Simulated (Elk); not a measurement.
Momentum density of HgS (F-43m)

```
Hg S
1.0
     0.00000    2.92585    2.92585
     2.92585    0.00000    2.92585
     2.92585    2.92585    0.00000
Hg S
1 1
Direct
  0.00000 0.00000 0.00000
  0.75000 0.75000 0.75000
```

Computed, not measured; unless marked otherwise by LDA, all-electron APW+lo in Elk 11.2.3 with local patches, scalar-relativistic. k mesh 8×8×8, Fermi-Dirac smearing of 0.027 eV, RKmax 7.5. Cell and positions are as listed in the database, not relaxed.

The momentum density of the 24 electrons in bands (cores left out) is summed up to 8 bohr⁻¹ and integrated over planes: J(p) = ∬ ρ(p) d²p⊥, in electrons a cell per bohr⁻¹, impulse approximation, no correlation correction.

**Question.** What are the directional profiles (Cartesian directions)?

**Answer.** 

```json
{"p (bohr⁻¹)": "0.00", "J[100]": "9.318", "J[110]": "9.144", "J[111]": "9.257"}
{"p (bohr⁻¹)": "0.25", "J[100]": "8.943", "J[110]": "8.873", "J[111]": "8.778"}
{"p (bohr⁻¹)": "0.50", "J[100]": "7.662", "J[110]": "7.716", "J[111]": "7.779"}
{"p (bohr⁻¹)": "0.75", "J[100]": "5.998", "J[110]": "6.203", "J[111]": "6.151"}
{"p (bohr⁻¹)": "1.00", "J[100]": "4.573", "J[110]": "4.484", "J[111]": "4.565"}
{"p (bohr⁻¹)": "1.25", "J[100]": "3.598", "J[110]": "3.569", "J[111]": "3.590"}
{"p (bohr⁻¹)": "1.50", "J[100]": "2.788", "J[110]": "2.830", "J[111]": "2.767"}
{"p (bohr⁻¹)": "1.75", "J[100]": "2.110", "J[110]": "2.072", "J[111]": "2.084"}
{"p (bohr⁻¹)": "2.00", "J[100]": "1.551", "J[110]": "1.538", "J[111]": "1.540"}
{"p (bohr⁻¹)": "2.25", "J[100]": "1.111", "J[110]": "1.119", "J[111]": "1.107"}
{"p (bohr⁻¹)": "2.50", "J[100]": "0.777", "J[110]": "0.772", "J[111]": "0.773"}
{"p (bohr⁻¹)": "2.75", "J[100]": "0.534", "J[110]": "0.534", "J[111]": "0.533"}
{"p (bohr⁻¹)": "3.00", "J[100]": "0.366", "J[110]": "0.371", "J[111]": "0.368"}
{"p (bohr⁻¹)": "3.25", "J[100]": "0.255", "J[110]": "0.256", "J[111]": "0.259"}
{"p (bohr⁻¹)": "3.50", "J[100]": "0.186", "J[110]": "0.183", "J[111]": "0.190"}
{"p (bohr⁻¹)": "3.75", "J[100]": "0.144", "J[110]": "0.144", "J[111]": "0.146"}
{"p (bohr⁻¹)": "4.00", "J[100]": "0.120", "J[110]": "0.122", "J[111]": "0.119"}
```

**Question.** How many electrons have |p| along the first direction under 4 bohr⁻¹?

**Answer.** Twice the area under J[100] is 22.66 (the cutoff trims the planes, and the coarse grid in p adds an error of a per cent or so) of 24; the rest lies at higher momentum, in the tails that orthogonality to the cores and any tightly bound shells give, or beyond the cutoff.

Known limits: no spin-orbit coupling on heavy atoms; this zinc-blende form is metastable at ambient conditions; this read-out of Elk was held against a second program or published values on a few crystals only; momentum cutoff trims the tails of tight shells; anisotropy of a metal carries mesh noise.

The Elk run behind this (2 atoms in its input, one SCF iteration) took 1.7 min of wall time on one thread of Arm Neoverse V1. Launch command: `OMP_NUM_THREADS=1 elk`. The host was shared, so the time is rough.
